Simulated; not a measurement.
# CuCl (P6_3mc): further runs

Runs on CuCl. Level: HSE06 form with a typed share of exact exchange. Tasks: single point.

All numbers are computed with an electronic-structure code; they aren't measurements. Logs are shortened: lines on timing, memory, paths and dates and some standing lists are left out, and cuts for length are marked.

**1. The crystal as given**

The structure is hexagonal, space group P6_3mc (No. 186). Conventional cell: a = 3.910 Å, b = 3.910 Å, c = 6.420 Å, α = 90.00°, β = 90.00°, γ = 120.00°. Cu (site symmetry 3m) is surrounded by 4 Cl at 2.38 to 2.47 Å. Cl (site symmetry 3m) is surrounded by 4 Cu at 2.38 to 2.47 Å.

**2. Single point, HSE06 form with a typed share of exact exchange**

File input:

```
crystal:
  lattice:
    - [3.91, 0.0, 0.0]
    - [-1.955, 3.3861593288, 0.0]
    - [0.0, 0.0, 6.42]
  atoms:
    - { symbol: Cu, position: [0.6666666667, 0.3333333333, 0.5] }
    - { symbol: Cu, position: [0.3333333333, 0.6666666667, 0.0] }
    - { symbol: Cl, position: [0.6666666667, 0.3333333333, 0.885] }
    - { symbol: Cl, position: [0.3333333333, 0.6666666667, 0.385] }
hamiltonian:
  xc: { exchange: pbe, correlation: pbe, exx: { coeff: 0.25, omega: 0.1 } }
  pseudopotentials: { kind: paw }
kpoints:
  mp_grid: { grid: [4, 4, 2] }
scf:
  occupations: { method: fermi_dirac, width: 0.05 }
output:
  forces: true
  stress: true
  eigenvalues: true
  write_density: true
  write_potential: true
  elf: true
  volumetric_format: npy
```

Potentials or basis: built-in PAW.

What it wrote:

```text
Warning: output.stress: scf.convergence.dr2_threshold = 1e-7 eV (the SCF's general default) is looser than the 4e-10 eV advised for a printed stress (1e-10 eV for each atom of the cell: 4). What an SCF threshold leaves in a stress goes as its square root, and in the free energy as the threshold itself, and one threshold admits the most on a small cell: of the crystals measured, under no hybrid functional and no lock of the moments, on runs that ended without the residual-converged pass, on stresses that held no estimate of that error, the worst erred by over 100 MPa in a component at 1e-7 eV an atom and by under 5 at 1e-10. Set scf.convergence.dr2_threshold to 4e-10 eV or tighter. The threshold is an SCF's pass mark: one that does not reach it within its budget of iterations ends unconverged, or closes short of it on a stop that the run arms, and scf.convergence.dr2_threshold's page says what that costs each kind of run
Warning: output.stress: scf.exx.energy_threshold = 1e-6 eV is looser than the 4e-8 eV advised for a stress under a hybrid functional (1e-8 eV for each atom of the cell: 4). Every SCF of the exchange loop can meet its threshold on dr2 while the loop round them stops early: no threshold on dr2 bounds what that leaves in the stress. Set scf.exx.energy_threshold to 4e-8 eV or tighter. The threshold is the loop's pass mark: a loop that does not reach it within its budget of cycles ends unconverged, and scf.exx.energy_threshold's page has the law
exact exchange: scf.exx.singularity resolves to wigner_seitz, which cuts the screened interaction at the faces of the exchange supercell's Wigner-Seitz cell, so that each pair interacts once, at the shortest of its separations (the periodic images that this leaves out come, for a point-like exchange hole, to about 0.085 eV on a filled level). The cut falls within the interaction's reach, and what an exchange supercell this small leaves in the energy, the band gaps and, where it is computed, the pressure is not bounded here. The exchange supercell (the smallest cell that an SCF of this deck is solved on times the 4×4×2 mesh of the exchange sum) has its nearest image at L = 12.84 Å, 1.28 times the interaction's range 1/ω = 10.00 Å. A denser mesh of the exchange sum (kpoints.mp_grid; where a k-mesh is refused, the cell repeated along its short axes), shrinks what is left. The k-mesh (kpoints.mp_grid) can leave an error of its own, as it does under a semilocal functional: two runs of this structure under PBE, one on that k-mesh and one on a denser one or on the cell repeated (per cell), show about how large it is in the energy; in a metal the hybrid's can be larger than they show. Converge the k-mesh under the hybrid itself. See scf.exx.q_mesh
GPUs: using 1 of 1 available (devices: 1).
Engine: dft, x86_64-unknown-linux-gnu
Pseudopotentials: kind: paw
Pseudopotential: Cu, paw, valence charge 19, recommended cutoff 420 eV (normal), Cu.paw
Pseudopotential: Cl, paw, valence charge 7, recommended cutoff 420 eV (normal), Cl.paw
Functional definition: unnamed
  parameter a_1 = 0.25
  parameter omega_1 = 0.1/angstrom
  exchange = pbe_x + (-a_1)*pbe_x_sr(omega_1) + a_1*exact_x_sr(omega_1)
  correlation = pbe_c
device memory: the entry about to start is reckoned to put 0.9 GiB on a device that reports 56.9 GiB free (of which the cap on the GPU budget leaves the run 18.0 GiB)
GPU FFT provider: cuFFT
GPU libraries: cuBLAS 13.8.2, cuFFT 12.4.0, cuSOLVER 12.3.4
Crystal: 4 atoms, lattice volume = 85.000 Å³
Basis set: ecut = 420 eV, 1689 PW (Γ), exchange–correlation on 54×54×90 points (8 copies of the dense FFT grid, shifted against one another)
Bands: 32, of which v1, the nominal top of the filled ones, is band 26 counted from 1 (25 counted from 0)
Symmetry: 12 space group operations
Space group: P63mc (ITA 186), of the structure as read, at distance tolerance 4.4e-5 Å
k-points: 8 of 32
Non-local potential: Cu, projectors of the file, l = 0: 3, l = 1: 2, l = 2: 3, l = 3: 1
Non-local potential: Cl, projectors of the file, l = 0: 2, l = 1: 2, l = 2: 2
PAW form: soft (Blöchl's): semilocal exchange-correlation on the pseudo side does not see the compensation charge
PAW frozen core: Cu, regenerated for the run's functional, and the local potential with it (the file was generated under x = pbe(κ = 0.804, μ = 0.2195149727645171), c = pbe(β = 0.06672455060314922))
[... 71 lines left out ...]
Free energy (F): -15411.116201 eV
Frozen-core exchange: fock
Harris-Foulkes:  -15411.116201 eV  (|F-HF|=4.55e-11)
Internal energy: -15411.116201 eV  (E = F + TS)
E sigma→0 (E₀):  -15411.116201 eV
Fermi energy:    6.350792 eV
--- Per-component energies (eV) ---
  E_band       = -1215.757820
  E_kinetic    = 923.664363
  E_local      = -12030.584422  (includes V_loc(G=0)·N_el)
  E_nonlocal   = 897.430274
  E_hartree    = 5315.088810
  E_xc         = -303.191070
  E_vxc        = -364.164043  (∫ρ·V_xc dr)
  E_exx        = -261.198688  (= α·E_x^exact, valence–valence)
  E_paw        = -4518.096010  (= ΣΔE_a)
  E_vpaw       = -749.883466  (= ΣTr[D̂ρ^β])
  E_aug_tail   = 0.000803  (compensation charges beyond the density's cutoff)
  E_ewald      = -5433.555249
  E_core_change = -0.675012  (= ΣΔE_core)
  E_smearing   = -0.000000  (= −TS)
  E_closure    = -0.000000  (closes the sum)
  Σ components = -15411.116201   (vs F -15411.116201, Δ=1.82e-12)
--- Forces (eV/Å), atoms counted from 1 ---
  atom   1  Cu    -0.00000000     0.00000000     0.07119280
  atom   2  Cu     0.00000000     0.00000000     0.07119280
  atom   3  Cl    -0.00000000    -0.00000000    -0.07118867
  atom   4  Cl    -0.00000000     0.00000000    -0.07118867
  max |Σ_I F_I| component: 8.27e-6 eV/Å
--- Stress (GPa, compression-positive) ---
       -1.583983       0.000000      -0.000000
        0.000000      -1.583983      -0.000000
       -0.000000      -0.000000      -2.396467
  P = ⅓ Tr σ = -1.8548 GPa (-18.548 kbar)
--- Band table (eV; the first three rows and the last of 8) ---
  k-point 0: bands = ["-110.6740", "-110.6739", "-66.5620", "-66.5620", "-66.5619", "-66.5619", "-66.5593", "-66.5591", "-12.5908", "-12.1985", "-0.9684", "0.3153", "0.3153", "0.3234", "0.3234", "0.5174", "3.2742", "3.2742", "3.4365", "3.4365", "3.5007", "4.5049", "4.5049", "4.7664", "5.0009", "5.0009", "7.6649", "9.8991", "13.8090", "13.9938", "13.9938", "14.1858"]
  k-point 1: bands = ["-110.6739", "-110.6739", "-66.5620", "-66.5620", "-66.5620", "-66.5620", "-66.5591", "-66.5591", "-12.4003", "-12.4003", "-0.2995", "-0.2995", "0.3144", "0.3144", "0.3144", "0.3144", "3.3678", "3.3678", "3.3678", "3.3678", "4.0492", "4.0492", "4.7417", "4.7417", "4.7417", "4.7417", "9.3183", "9.3183", "13.0188", "13.0188", "14.2486", "14.2486"]
  k-point 2: bands = ["-110.6740", "-110.6739", "-66.5620", "-66.5619", "-66.5619", "-66.5618", "-66.5593", "-66.5591", "-12.4107", "-12.1136", "-0.6290", "-0.3054", "-0.1824", "0.3005", "0.3925", "0.5408", "3.1523", "3.2777", "3.3446", "3.4619", "3.5731", "3.8562", "4.1352", "4.2587", "4.5682", "4.6907", "9.2866", "11.1695", "12.4322", "13.4230", "14.1025", "14.6733"]
  k-point 7: bands = ["-110.6739", "-110.6739", "-66.5620", "-66.5620", "-66.5617", "-66.5617", "-66.5592", "-66.5592", "-12.1225", "-12.1225", "-0.8375", "-0.8375", "-0.0013", "-0.0013", "0.5358", "0.5358", "3.2902", "3.2902", "3.4470", "3.4470", "3.5772", "3.5772", "3.8439", "3.8439", "4.1444", "4.1444", "11.2506", "11.2506", "12.7447", "12.7447", "13.5990", "13.5990"]
```

v_z.tsv:

```text
# z_ang	v_es[eV]	v_tot[eV]
# format = dft-planar-average/11
# xc	{"exchange":"pbe","correlation":"pbe","exx":{"coeff":0.25,"omega":0.1}}
# density_cutoff_ev	1680
# datasets	Cu=:simpson_from_first_knot:soft:fock:shift=0	Cl=:simpson_from_first_knot:soft:fock:shift=0
# lattice	3.910000000	0.000000000	0.000000000
# lattice	-1.955000000	3.386159329	0.000000000
# lattice	0.000000000	0.000000000	6.420000000
# sites	4
# site	29	1.955000000	1.128719776	3.210000000
# site	29	0.000000000	2.257439553	0.000000000
# site	17	1.955000000	1.128719776	5.681700000
# site	17	0.000000000	2.257439553	2.471700000
0.000000	-7.590014e-1	-9.767852e0
0.142667	5.819443e-1	-7.921411e0
0.285333	1.932001e0	-5.916612e0
0.428000	3.546831e0	-3.567620e0
0.570667	5.387193e0	-9.558203e-1
0.713333	7.141455e0	1.527140e0
[... 37 lines left out ...]
6.134667	-2.995199e0	-1.248785e1
6.277333	-2.093012e0	-1.143309e1
```

Run time: 9.3 s. Hardware: 1 × NVIDIA H100 80GB HBM3 with 2 threads of AMD EPYC 7R13 (Zen 3), shared host; peak memory 1.7 GiB.

What came out:

- Free energy: -15411.1162 eV
- Pressure: -1.9 GPa
- Largest force: 0.071 eV/Å
- Band gap on the k mesh: 2.66 eV, direct

Forces on the atoms (eV/Å):
```
Cu   0.000  0.000  0.071
Cu   0.000  0.000  0.071
Cl   0.000  0.000 -0.071
Cl   0.000  0.000 -0.071
```

Caveat: the k mesh is coarse (spacing up to 0.49 Å⁻¹), so the values aren't converged, least of all with exact exchange; the PAW data sets come from PBE, with cores solved anew for the run's functional, which leaves a small shift of forces and pressure; the thresholds are loose for stress.

**3. Single point, HSE06 form with a typed share of exact exchange**

input: that of step 2 with these lines changed.

```diff
@@ -11,3 +11,6 @@
 hamiltonian:
-  xc: { exchange: pbe, correlation: pbe, exx: { coeff: 0.25, omega: 0.1 } }
+  xc:
+    exchange: pbe
+    correlation: pbe
+    exx: { coeff: 0.25, omega: 0.15 }
   pseudopotentials: { kind: paw }
@@ -21,5 +24 @@
   eigenvalues: true
-  write_density: true
-  write_potential: true
-  elf: true
-  volumetric_format: npy
```

Potentials or basis: built-in PAW.

What it wrote:

```text
Warning: output.stress: scf.convergence.dr2_threshold = 1e-7 eV (the SCF's general default) is looser than the 4e-10 eV advised for a printed stress (1e-10 eV for each atom of the cell: 4). What an SCF threshold leaves in a stress goes as its square root, and in the free energy as the threshold itself, and one threshold admits the most on a small cell: of the crystals measured, under no hybrid functional and no lock of the moments, on runs that ended without the residual-converged pass, on stresses that held no estimate of that error, the worst erred by over 100 MPa in a component at 1e-7 eV an atom and by under 5 at 1e-10. Set scf.convergence.dr2_threshold to 4e-10 eV or tighter. The threshold is an SCF's pass mark: one that does not reach it within its budget of iterations ends unconverged, or closes short of it on a stop that the run arms, and scf.convergence.dr2_threshold's page says what that costs each kind of run
Warning: output.stress: scf.exx.energy_threshold = 1e-6 eV is looser than the 4e-8 eV advised for a stress under a hybrid functional (1e-8 eV for each atom of the cell: 4). Every SCF of the exchange loop can meet its threshold on dr2 while the loop round them stops early: no threshold on dr2 bounds what that leaves in the stress. Set scf.exx.energy_threshold to 4e-8 eV or tighter. The threshold is the loop's pass mark: a loop that does not reach it within its budget of cycles ends unconverged, and scf.exx.energy_threshold's page has the law
exact exchange: scf.exx.singularity resolves to wigner_seitz, which cuts the screened interaction at the faces of the exchange supercell's Wigner-Seitz cell, so that each pair interacts once, at the shortest of its separations (the periodic images that this leaves out come, for a point-like exchange hole, to about 0.005 eV on a filled level). The cut falls within the interaction's reach, and what an exchange supercell this small leaves in the energy, the band gaps and, where it is computed, the pressure is not bounded here. The exchange supercell (the smallest cell that an SCF of this deck is solved on times the 4×4×2 mesh of the exchange sum) has its nearest image at L = 12.84 Å, 1.93 times the interaction's range 1/ω = 6.67 Å. A denser mesh of the exchange sum (kpoints.mp_grid; where a k-mesh is refused, the cell repeated along its short axes), shrinks what is left. The k-mesh (kpoints.mp_grid) can leave an error of its own, as it does under a semilocal functional: two runs of this structure under PBE, one on that k-mesh and one on a denser one or on the cell repeated (per cell), show about how large it is in the energy; in a metal the hybrid's can be larger than they show. Converge the k-mesh under the hybrid itself. See scf.exx.q_mesh
GPUs: using 1 of 1 available (devices: 1).
[... 6 set-up lines as earlier in the session ...]
  parameter omega_1 = 0.15/angstrom
[... 2 set-up lines as earlier in the session ...]
device memory: the entry about to start is reckoned to put 0.9 GiB on a device that reports 58.9 GiB free (of which the cap on the GPU budget leaves the run 18.0 GiB)
GPU FFT provider: cuFFT
GPU libraries: cuBLAS 13.8.2, cuFFT 12.4.0, cuSOLVER 12.3.4
Crystal: 4 atoms, lattice volume = 85.000 Å³
Basis set: ecut = 420 eV, 1689 PW (Γ), exchange–correlation on 54×54×90 points (8 copies of the dense FFT grid, shifted against one another)
Bands: 32, of which v1, the nominal top of the filled ones, is band 26 counted from 1 (25 counted from 0)
[... 2 set-up lines as earlier in the session ...]
k-points: 8 of 32
[... 4 set-up lines as earlier in the session ...]
PAW frozen core: Cl, regenerated for the run's functional, and the local potential with it (the file was generated under x = pbe(κ = 0.804, μ = 0.2195149727645171), c = pbe(β = 0.06672455060314922))
PAW one-centre angular grid: Cu, 590 points (default); XC on 64 Gauss nodes
PAW one-centre angular grid: Cl, 110 points (default); XC on 64 Gauss nodes
[... 59 lines left out ...]
Exchange kernel: α = 0.2500, screened, ω = 0.1500 Å⁻¹, Wigner–Seitz truncation, v(0) = 1752.2319 eV·Å³, q-mesh 4×4×2, nearest image of the exchange supercell L = 12.84 Å, pair-density grid 20×20×30, without the augmentation charges, whose exchange is taken in its separable form by FFT convolution over the k-point mesh (sized by the pseudopotential files, 24×24×45 at the most), smooth part of the exact exchange by density-matrix convolution in up to 1.45 GiB of GPU memory as planned if the GPU has room (build and FFT work areas not counted)
Frozen-core exchange: fock
SCF iter   1: F=—  HF=-15411.087053 eV  |F-HF|=—  |Δ(HF+E_count)|=         —  Δρ=4.55e-6  dr2=1.14e-8  ethr=1.04e-9  ⟨swp⟩=4.4  Hψ=564  notcnv=0
preconditioner: auto → none  [insulator: Δε(μ)=2.488 eV  Ē_g=11.626 eV  σ=0.050 eV  W_gap=1.00  n_scr=22 (ndim 8)  ℏωp=24.2 eV  f_vac=0.182  D(μ)=0.00/eV (n_scr^D=0)]
SCF iter   2: F=—  HF=-15411.087053 eV  |F-HF|=—  |Δ(HF+E_count)|=   2.85e-9  Δρ=5.43e-7  dr2=4.05e-10  ethr=2.07e-11  ⟨swp⟩=4.0  Hψ=644  notcnv=0
SCF iter   3: F=-15411.087053 eV  HF=-15411.087053 eV  |F-HF|=3.82e-11  |Δ(HF+E_count)|=   2.37e-9  Δρ=4.71e-7  dr2=1.29e-10  ethr=1.96e-12 (applied; sched 1.00e-12)  ⟨swp⟩=3.8  Hψ=616  notcnv=0
SCF 4 converged in 3 iterations: F = -15411.087053 eV  dr2 = 1.29e-10
  Residual-converged pass: ⟨swp⟩=3.0  Hψ=575  notcnv=0  max |occ|·‖R‖ = 3.4e-7 eV (tolerance 3.7e-7 eV)  dr2=1.30e-10  dr2_onsite=1.37e-10  max |Δocc| = 3.1e-21
hybrid outer 3: dexx = +2.070e-9 eV, tail = 5.82e-10 eV, Δε = 2.49e-4 eV (about 3.22e-5 eV left of the loop's levels), ΔF = 6.93e-5 eV/Å (tail 6.16e-5)
hybrid SCF converged: 3 outer / 18 inner (+5 warm-up), last move |dexx| = 2.07e-9 eV, tail = 5.82e-10 eV
Stability not checked: this state was not tested for a lower state beside it, because the functional holds exact exchange (a hybrid, or Hartree-Fock), whose exchange loop this test does not read (fock_operator; see scf.lower_state_search)
Free energy (F): -15411.087053 eV
Frozen-core exchange: fock
Harris-Foulkes:  -15411.087053 eV  (|F-HF|=3.82e-11)
Internal energy: -15411.087053 eV  (E = F + TS)
E sigma→0 (E₀):  -15411.087053 eV
Fermi energy:    6.357628 eV
--- Per-component energies (eV) ---
  E_band       = -1210.539213
  E_kinetic    = 923.670912
  E_local      = -12030.453683  (includes V_loc(G=0)·N_el)
  E_nonlocal   = 897.311551
  E_hartree    = 5315.046178
  E_xc         = -306.158238
  E_vxc        = -366.988681  (∫ρ·V_xc dr)
  E_exx        = -255.981555  (= α·E_x^exact, valence–valence)
  E_paw        = -4520.293660  (= ΣΔE_a)
  E_vpaw       = -752.207959  (= ΣTr[D̂ρ^β])
  E_aug_tail   = 0.000803  (compensation charges beyond the density's cutoff)
  E_ewald      = -5433.555249
  E_core_change = -0.674112  (= ΣΔE_core)
  E_smearing   = -0.000000  (= −TS)
  E_closure    = 0.000000  (closes the sum)
  Σ components = -15411.087053   (vs F -15411.087053, Δ=-3.64e-12)
--- Forces (eV/Å), atoms counted from 1 ---
  atom   1  Cu     0.00000000     0.00000000     0.07140993
  atom   2  Cu     0.00000000     0.00000000     0.07140993
  atom   3  Cl     0.00000000    -0.00000000    -0.07140765
  atom   4  Cl     0.00000000     0.00000000    -0.07140765
  max |Σ_I F_I| component: 4.56e-6 eV/Å
--- Stress (GPa, compression-positive) ---
       -1.564047      -0.000000      -0.000000
       -0.000000      -1.564047      -0.000000
       -0.000000      -0.000000      -2.377102
  P = ⅓ Tr σ = -1.8351 GPa (-18.351 kbar)
--- Band table (eV; the first three rows and the last of 8) ---
  k-point 0: bands = ["-110.5724", "-110.5723", "-66.4605", "-66.4605", "-66.4604", "-66.4604", "-66.4577", "-66.4575", "-12.4871", "-12.0952", "-0.8644", "0.4141", "0.4141", "0.4218", "0.4218", "0.6158", "3.3743", "3.3743", "3.5364", "3.5364", "3.6008", "4.6011", "4.6011", "4.8616", "5.0957", "5.0957", "7.5838", "9.8123", "13.7195", "13.9045", "13.9045", "14.0961"]
  k-point 1: bands = ["-110.5723", "-110.5723", "-66.4604", "-66.4604", "-66.4604", "-66.4604", "-66.4576", "-66.4576", "-12.2968", "-12.2968", "-0.1985", "-0.1985", "0.4131", "0.4131", "0.4131", "0.4131", "3.4677", "3.4677", "3.4677", "3.4677", "4.1474", "4.1474", "4.8374", "4.8374", "4.8374", "4.8374", "9.2322", "9.2322", "12.9308", "12.9308", "14.1590", "14.1590"]
  k-point 2: bands = ["-110.5724", "-110.5723", "-66.4604", "-66.4603", "-66.4603", "-66.4603", "-66.4577", "-66.4575", "-12.3072", "-12.0103", "-0.5263", "-0.2048", "-0.0823", "0.3993", "0.4909", "0.6392", "3.2530", "3.3779", "3.4448", "3.5618", "3.6730", "3.9552", "4.2326", "4.3560", "4.6641", "4.7864", "9.2012", "11.0800", "12.3449", "13.3349", "14.0131", "14.5829"]
  k-point 7: bands = ["-110.5723", "-110.5723", "-66.4604", "-66.4604", "-66.4601", "-66.4601", "-66.4576", "-66.4576", "-12.0192", "-12.0192", "-0.7346", "-0.7346", "0.0985", "0.0985", "0.6344", "0.6344", "3.3905", "3.3905", "3.5470", "3.5470", "3.6769", "3.6769", "3.9425", "3.9425", "4.2419", "4.2419", "11.1628", "11.1628", "12.6547", "12.6547", "13.5107", "13.5107"]
```

Run time: 9.6 s. Hardware: 1 × NVIDIA H100 80GB HBM3 with 2 threads of AMD EPYC 7R13 (Zen 3), shared host; peak memory 1.7 GiB.

What came out:

```yaml
Free_energy: -15411.0871 eV
Pressure: -1.8 GPa
Largest_force: 0.071 eV/Å
Band_gap_on_the_k_mesh: 2.49 eV, direct
```

Forces in eV/Å, atoms in the order of the input:
```
Cu   0.000  0.000  0.071
Cu   0.000  0.000  0.071
Cl   0.000  0.000 -0.071
Cl   0.000  0.000 -0.071
```

Stress tensor (GPa, compression positive):
```
-1.56  0.00  0.00
 0.00 -1.56  0.00
 0.00  0.00 -2.38
```

Caveat: the k mesh is coarse (spacing up to 0.49 Å⁻¹), so the values aren't converged, least of all with exact exchange; the PAW data sets come from PBE, with cores solved anew for the run's functional, which leaves a small shift of forces and pressure; the thresholds are loose for stress.
